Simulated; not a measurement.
Runs of the program on BaHCl. Symmetry: P4/nmm, No. 129, tetragonal system. The conventional cell has a = 4.408 Å, b = 4.408 Å, c = 7.202 Å, α = 90.00°, β = 90.00°, γ = 90.00°. Ba (site symmetry 4mm) is surrounded by 4 H at 2.69 Å. Cl (site symmetry 4mm) has 5 Ba at 3.13 to 3.27 Å and 4 H at 3.35 Å as nearest neighbours. H (site symmetry -4m2) is surrounded by 4 Ba at 2.69 Å.

```tsv
task	level	cell	cutoff (eV)	points for each segment of the path	gap on the mesh (eV)	pressure (GPa)	relaxed volume (Å³/atom)	largest force (eV/Å)
relaxation of cell and atoms	PBEsol	relaxed	420	-	3.03	0.0	22.21	0.01
band structure	PBEsol	as given	420	14	3.11	-1.6	-	0.28
band structure	r2SCAN	as given	500	14	3.65	0.1	-	0.37
relaxation of cell and atoms	LDA	relaxed	420	-	(c)	0.0	21.31	0.01
band structure	LDA	as given	420	14	(b)	-3.1	-	0.21
relaxation of cell and atoms	PBE	relaxed	420	-	3.46	0.0	(a)	-
```

Alike in all rows: potentials or basis built-in PAW; no spin polarisation; k mesh 6 × 6 × 4; smearing fermi-dirac 0.05 eV.

**Question.** Fill in the values left out.

**Answer.** (a) 23.62; (b) 2.99; (c) 2.72.

Caveats: spin-orbit coupling is left out, which moves the levels of the heavy elements; the PAW data sets come from PBE, with cores solved anew for the run's functional, which leaves a small shift of forces and pressure (some runs); the plane-wave basis is chosen anew once the cell has moved, so the energies of steps on either side of that aren't comparable (some runs).

A k mesh can miss the band edges, and the runs leave out spin-orbit coupling on Ba.

Wall-clock times with 6 atoms in the input: PBEsol band structure, 16 s; LDA band structure, 22 s; PBEsol cell relaxation, 23 s; LDA cell relaxation, 26 s; PBE cell relaxation, 29 s; r2SCAN band structure, 29 s. They ran on 2 threads of Arm Neoverse V1. Launch command: `dft run input.yaml --threads 2 --pin off --max-ram 5632MiB --backend cpu --events-out ev --progress --plain --runs-dir out`. This isn't a like-for-like benchmark. The hosts were shared, and the program was a development build.
